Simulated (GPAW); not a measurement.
Set up this calculation in GPAW 26.7.0, as an ASE script.

* Task: equation of state
* Functional: LDA
* Potentials or basis: PAW data sets generated in the run's folder for this functional
* Cutoff: 600 eV
* Basis: pw
* k mesh: 9 × 9 × 9
* Occupations: fermi-dirac, width 0.05 eV
* Spin: no spin polarisation
* Maxiter: 150
* Eos scales: [0.94, 0.96, 0.98, 1.0, 1.02, 1.04, 1.06]

The structure of Mo lies in Mo.cif:

```cif
data_Mo
_cell_length_a 2.74323761
_cell_length_b 2.74323761
_cell_length_c 2.74323761
_cell_angle_alpha 109.47122063
_cell_angle_beta 109.47122063
_cell_angle_gamma 109.47122063
_space_group_name_H-M_alt 'P1'
_space_group_name_Hall 'P 1'
_space_group_IT_number 1
loop_
_space_group_symop_operation_xyz
'x,y,z'
loop_
_atom_site_label
_atom_site_type_symbol
_atom_site_symmetry_multiplicity
_atom_site_Wyckoff_symbol
_atom_site_fract_x
_atom_site_fract_y
_atom_site_fract_z
_atom_site_occupancy
Mo1 Mo 1 a 0.0000000000 0.0000000000 0.0000000000 1
```

These files were run (other wordings do the same):

run.py

```python
from ase.eos import EquationOfState
from ase.io import Trajectory, read
from ase.units import GPa
from gpaw import GPAW, PW, setup_paths

setup_paths.insert(0, '.')

atoms = read('Mo.cif')

traj = Trajectory('eos.traj', 'w')
volumes, energies = [], []
for x in [0.94, 0.96, 0.98, 1.0, 1.02, 1.04, 1.06]:
    a = atoms.copy()
    a.set_cell(atoms.cell * x**(1 / 3), scale_atoms=True)
    calc = GPAW(mode=PW(600),
                xc='LDA',
                kpts={'size': (9, 9, 9), 'gamma': True},
                occupations={'name': 'fermi-dirac', 'width': 0.05},
                nbands=16,
                convergence={'density': 1e-05, 'energy': 1e-05},
                maxiter=150,
                txt=f'eos-{x:.2f}.txt')
    a.calc = calc
    energies.append(a.get_potential_energy(force_consistent=True))
    volumes.append(a.get_volume())
    p = -a.get_stress()[:3].mean() / GPa
    calc.write(f'eos-{x:.2f}.gpw')
    traj.write(a)
    print(f'{x:.2f} {volumes[-1]:10.4f} A^3 {energies[-1]:14.6f} eV {p:9.3f} GPa', flush=True)

v0, e0, B = EquationOfState(volumes, energies, eos='birchmurnaghan').fit()
print(f'V0 = {v0:.4f} A^3, E0 = {e0:.6f} eV, B0 = {B / GPa:.2f} GPa')
```

Potentials or basis: PAW data sets generated in the run's folder for this functional, pw.

Run with:

```sh
$ gpaw-setup -f LDA Mo
$ OMP_NUM_THREADS=1 python run.py
```

It gave:

```
Equilibrium volume : 15.00 Å³/atom (rough: see the caveat)
Bulk modulus       : 295 GPa (rough)
```

Caveat: the minimum lies near or beyond the end of the volumes run.

It took 15 s on 1 thread of AMD EPYC 9R45 96-Core Processor (Zen 5), on a shared host, peak memory 0.18 GiB.
